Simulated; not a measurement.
**AlP: from supercell energies to defect levels (Cr on the Al site)**

These are results of DFT PBE, scalar-relativistic, plane waves, PAW, not measurements. Settings: 420 eV cutoff, 2×2×2 k-mesh, shifted by half a step, Gaussian smearing of 0.01 eV, collinear spin.

Host crystal, relaxed:

```
Al P
1.0
     0.00000    2.75367    2.75367
     2.75367    0.00000    2.75367
     2.75367    2.75367    0.00000
Al P
1 1
Direct
  0.00000 0.00000 0.00000
  0.75000 0.75000 0.75000
```

The Cr on the Al site was set at (0.000, 0.000, 0.000) of the host cell, in a supercell of 32 sites (668 Å³), relaxed at fixed cell in each charge q. The host's Kohn–Sham gap is 1.63 eV and its static dielectric constant 10.4 (mean). For each charge: the supercell's free energy over the neutral one with q electrons exchanged at the valence band top, F(q) − F(0) + qE_v; the image-charge term; and the term that aligns the potential far from the defect with the host's.

```json
{"q": "+1", "F(q) − F(0) + qE_v (eV)": "-0.961", "image charge (eV)": "0.229", "alignment (eV)": "0.079"}
{"q": "0", "F(q) − F(0) + qE_v (eV)": "0.000", "image charge (eV)": "0.000", "alignment (eV)": "0.000"}
{"q": "-1", "F(q) − F(0) + qE_v (eV)": "1.160", "image charge (eV)": "0.229", "alignment (eV)": "-0.153"}
```

Problem. Add the terms and find the levels between neighbouring charges, ε(q/q′) = [A(q′) − A(q)]/(q − q′), with and without the two corrections.

Solution. A(q): -0.652 eV for +1, 0.000 eV for 0, 1.237 eV for -1.
```tsv
level	corrected (eV over E_v)	uncorrected (eV)
(+1/0)	0.65	0.96
(0/-1)	1.24	1.16
```

As a check, a point charge in a simple cubic cell of this volume has q²αe²/(2εL) = 0.225 q² eV (e² = 14.40 eV Å, α = 2.837, L = 8.74 Å); the shape of the real cell can change it somewhat. The term grows as q², so it pushes donor levels down and acceptor levels up. The program doubts the alignment for q = +1, -1, so levels beside it are uncertain by about that term.

Problem. Which of these charges is lowest with the Fermi level at the valence band top, at mid-gap and at the conduction band bottom?

Solution. The line A(q) + qE_F that lies lowest gives the charge: +1 at E_F = 0.00 eV, 0 at E_F = 0.82 eV, -1 at E_F = 1.63 eV. In charge 0, -1 the cell has partly filled levels, from a carrier spread over the host's bands, a defect level that the small cell broadens into a band, or a degenerate defect level that the symmetric start can't split, so the levels beside it are doubtful. Charges beyond those computed could lie lower near the band edges.

Problem. The neutral defect forms at 2.25 eV with atoms taken from and returned to the elements. What are the formation energies at those three Fermi levels, and what share of sites would hold the defect at 1200 K with E_F at mid-gap, if the host still stood at that temperature?

Solution. E_f = E_f(0) + A(q) + qE_F = 1.60, 2.25, 1.86 eV. In the dilute limit the share is exp(−E_f/k_BT) = exp(−2.251/0.1034) = 3.5×10⁻¹⁰, leaving out degeneracy and vibrational entropy. Both elements stand at their elemental potentials, a limit that the host or competing compounds often put out of reach. The small cell and the narrow Kohn–Sham gap leave errors of tenths of an eV or more, which change the share by orders of magnitude.

Run times: 7 of the runs behind this needed 1.9 to 70 s of wall time each (median 17 s), on 1 to 4 threads of Arm Neoverse V1 (where recorded). Of these: PBE single point, 3.9 s on 4 threads; PBE relaxation (3 runs), 56 to 70 s each on 4 threads. Launch command of the longest: `dft run input.yaml --threads 4 --pin off --max-ram 6144MiB --backend cpu --events-out ev --progress --plain --runs-dir out`. Each time covers all that its run computed. Some machines were shared, and the program was a development build.
